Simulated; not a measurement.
Input (lattice in Å, positions in fractions of it; a bare `kind: paw` takes the build's default datasets)
```yaml
crystal:
  lattice:
    - [4.338241, 0.056969, -0.045097]
    - [0.06744, 5.216402, 0.016419]
    - [-1.786484, -0.003718, 6.08929]
  atoms:
    - { symbol: Pb, position: [0.116419, 0.094454, 0.351077] }
    - { symbol: Pb, position: [0.829759, 0.600798, 0.784714] }
    - { symbol: S, position: [0.557401, 0.599159, 0.229624] }
    - { symbol: S, position: [0.388872, 0.075589, 0.884465] }
    - { symbol: O, position: [0.20063, 0.604091, 0.203569] }
    - { symbol: O, position: [0.73419, 0.092827, 0.915432] }
    - { symbol: O, position: [0.658247, 0.37806, 0.388206] }
    - { symbol: O, position: [0.260007, 0.872105, 0.740456] }
    - { symbol: O, position: [0.258109, 0.329174, 0.735895] }
    - { symbol: O, position: [0.679171, 0.815952, 0.38468] }
kpoints:
  mp_grid: { grid: [3, 2, 2] }
hamiltonian:
  xc: pbe
  pseudopotentials: { kind: paw }
scf:
  occupations: { method: fermi_dirac, width: 0.15 }
output:
  forces: true
  stress: true
```

All numbers below come from PBE, plane waves, PAW datasets (generated soft set 1) (development build).

(1) Does this run converge?

## Answers

(1) Yes, in 11 iterations.

Spin–orbit coupling is left out, which matters for 6p elements such as Tl, Pb and Bi.
